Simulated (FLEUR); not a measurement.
# Ag (Fm-3m) in FLEUR: further runs, part 2 of 2

FLEUR MaX-R8.1 (patched build s14). Earlier steps stand in the parts before.

### 4 Equation of state, RPBE, 16.37 Å³/atom (volume scaled by 0.96)

inp.xml reads:

```xml
<?xml version="1.0" encoding="UTF-8" standalone="no"?>
<fleurInput fleurInputVersion="0.39">
   <comment>
      Ag                                                                                                  
   </comment>
   <calculationSetup>
      <cutoffs Kmax="3.8" Gmax="11.8" GmaxXC="11.8" numbands="0"/>
      <scfLoop itmax="60" minDistance="0.00001" maxIterBroyd="15" imix="Anderson" alpha="0.05" precondParam="0.0" spinf="2.0"/>
      <coreElectrons ctail="T" frcor="F" kcrel="0" coretail_lmax="0"/>
      <xcFunctional name="Rpbe" relativisticCorrections="F"/>
      <magnetism jspins="1"/>
      <soc l_soc="F" theta="0.0" phi="0.0" spav="F"/>
      <expertModes spex="0" secvar="F"/>
      <geometryOptimization l_f="F" forcealpha="1.0" forcemix="BFGS" epsdisp="0.00001" epsforce="0.00001"/>
      <ldaU l_linMix="F" mixParam="0.05" spinf="1.0"/>
   </calculationSetup>
   <cell>
      <bzIntegration valenceElectrons="19.0" mode="hist" fermiSmearingEnergy="0.00183747">
         <kPointListSelection listName="default-1"/>
         <!-- k-points included here -->
         <xi:include xmlns:xi="http://www.w3.org/2001/XInclude" href="kpts.xml"> </xi:include>
      </bzIntegration>
      <!-- symmetry operations included here -->
      <xi:include xmlns:xi="http://www.w3.org/2001/XInclude" href="sym.xml"> </xi:include>
      <bulkLattice scale="0.9864848297">
         <bravaisMatrix>
            <row-1>    0.0000000000000000     3.8602380410266495     3.8602380410266495</row-1>
            <row-2>    3.8602380410266495     0.0000000000000000     3.8602380410266495</row-2>
            <row-3>    3.8602380410266495     3.8602380410266495     0.0000000000000000</row-3>
         </bravaisMatrix>
      </bulkLattice>
   </cell>
   <atomSpecies>
      <species name="Silver (Ag)" element="Ag" atomicNumber="47">
         <mtSphere radius="2.48" gridPoints="837" logIncrement="0.015"/>
         <atomicCutoffs lmax="10" lnonsphr="8"/>
         <electronConfig flipSpins="F">
            <coreConfig>(1s1/2) (2s1/2) (2p1/2) (2p3/2) (3s1/2) (3p1/2) (3p3/2) (3d3/2) (3d5/2)</coreConfig>
            <valenceConfig>(4s1/2) (4p1/2) (4p3/2) (5s1/2) (4d3/2) (4d5/2)</valenceConfig>
            <stateOccupation state="(5s1/2)" spinUp="0.500000" spinDown="0.500000"/>
         </electronConfig>
         <energyParameters s="5" p="5" d="4" f="4"/>
         <lo type="SCLO" l="0" n="4" eDeriv="0"/>
         <lo type="SCLO" l="1" n="4" eDeriv="0"/>
         <lo type="SCLO" l="1" n="4" eDeriv="1"/>
         <lo type="SCLO" l="2" n="4" eDeriv="2"/>
         <lo type="SCLO" l="3" n="4" eDeriv="2"/>
      </species>
   </atomSpecies>
   <atomGroups>
      <atomGroup species="Silver (Ag)">
         <relPos label="                   1">.0000000000 .0000000000 .0000000000</relPos>
         <force calculate="T" relaxXYZ="TTT"/>
      </atomGroup>
   </atomGroups>
   <output dos="F" band="F" slice="F">
      <checks vchk="F" cdinf="F"/>
      <bandDOS minEnergy="-.5*Htr" maxEnergy="0.5*Htr" sigma="0.015" storeEVData="T"/>
      <vacuumDOS vacdos="F" integ="F" star="F" nstars="0" locx1="0.0" locy1="0.0" locx2="0.0" locy2="0.0" nstm="0" tworkf="0.0"/>
      <unfoldingBand unfoldBand="F" supercellX="1" supercellY="1" supercellZ="1"/>
      <plotting iplot="0" polar="F">
         <plot TwoD="T" vec1="  1.0  0.0  0.0" vec2="  0.0  1.0  0.0" vec3="  0.0  0.0  1.0" zero="  0.0  0.0  0.0" file="plot"/>
      </plotting>
      <chargeDensitySlicing numkpt="0" minEigenval="0.0" maxEigenval="0.0" nnne="0" pallst="F"/>
      <specialOutput eonly="F"/>
      <magneticCircularDichroism mcd="F" energyLo="-10.0" energyUp="0.0"/>
   </output>
  <!-- We include the file relax.xml here to enable relaxations (see documentation) -->
  <xi:include xmlns:xi="http://www.w3.org/2001/XInclude" href="relax.xml"> <xi:fallback/> </xi:include>
</fleurInput>
```

Run with:

```bash
$ inpgen -f crystal.txt -profile fastHighL
$ # inp.xml edited to the form shown
$ fleur
```

Run time: 7.5 s. Hardware: 1 thread of AMD EPYC 7B13 (Zen 3), shared host; peak memory 0.09 GiB.

The run converged. Its results:

```yaml
Free_energy: -144699.1950 eV
Band_gap_on_the_k_mesh: none (metal or under the smearing width)
Valence_electrons_inside_the_program's_atomic_spheres: Ag 17.75 (radii Ag 2.48 bohr)
```

### 5 Equation of state, RPBE, 17.05 Å³/atom

inp.xml: that of step 4 with these lines changed.

```diff
@@ -24,3 +24,3 @@
       <xi:include xmlns:xi="http://www.w3.org/2001/XInclude" href="sym.xml"> </xi:include>
-      <bulkLattice scale="0.9864848297">
+      <bulkLattice scale="1.0000000000">
          <bravaisMatrix>
```

Run with:

```bash
$ inpgen -f crystal.txt -profile fastHighL
$ # inp.xml edited to the form shown
$ fleur
```

It took 7.7 s on 1 thread of AMD EPYC 7B13 (Zen 3), shared host; peak memory 0.09 GiB.

It converged, with:

```
Free energy                                           : -144699.2419 eV
Band gap on the k mesh                                : none (metal or under the smearing width)
Valence electrons inside the program's atomic spheres : Ag 17.71 (radii Ag 2.48 bohr)
```

### 6 Equation of state, RPBE, 17.73 Å³/atom (volume scaled by 1.04)

inp.xml: that of step 5 with these lines changed.

```diff
@@ -24,3 +24,3 @@
       <xi:include xmlns:xi="http://www.w3.org/2001/XInclude" href="sym.xml"> </xi:include>
-      <bulkLattice scale="1.0000000000">
+      <bulkLattice scale="1.0131594038">
          <bravaisMatrix>
```

Potentials or basis: all-electron, FLAPW.

Run with:

```bash
$ inpgen -f crystal.txt -profile fastHighL
$ # inp.xml edited to the form shown
$ fleur
```

Run time: 8 s. Hardware: 1 thread of AMD EPYC 7B13 (Zen 3), shared host; peak memory 0.09 GiB.

It converged, with:

```
Free energy                                           : -144699.2680 eV
Band gap on the k mesh                                : none (metal or under the smearing width)
Valence electrons inside the program's atomic spheres : Ag 17.67 (radii Ag 2.48 bohr)
```

### 7 Equation of state, RPBE, 18.07 Å³/atom (volume scaled by 1.06)

inp.xml: that of step 6 with these lines changed.

```diff
@@ -24,3 +24,3 @@
       <xi:include xmlns:xi="http://www.w3.org/2001/XInclude" href="sym.xml"> </xi:include>
-      <bulkLattice scale="1.0131594038">
+      <bulkLattice scale="1.0196128224">
          <bravaisMatrix>
```

Run with:

```bash
$ inpgen -f crystal.txt -profile fastHighL
$ # inp.xml edited to the form shown
$ fleur
```

Wall time 8.1 s (1 thread of AMD EPYC 7B13 (Zen 3), shared host); peak memory 0.09 GiB.

The run converged. Its results:

```
Free energy                                           : -144699.2747 eV
Band gap on the k mesh                                : none (metal or under the smearing width)
Valence electrons inside the program's atomic spheres : Ag 17.66 (radii Ag 2.48 bohr)
```

### 8 Equation of state, RPBE

This step only gathers the single runs of the series.

What came out:

```
Equilibrium volume : 18.54 Å³/atom (rough: see the caveat)
Bulk modulus       : 81 GPa (rough)
```

Energy against volume, from the lowest point:
```
volume (Å³/atom)  energy (meV/atom)
          16.025             112.34
          16.366              79.63
          17.048              32.72
          17.730               6.68
          18.071               0.00
```

Caveat: the minimum lies near or beyond the end of the volumes run.
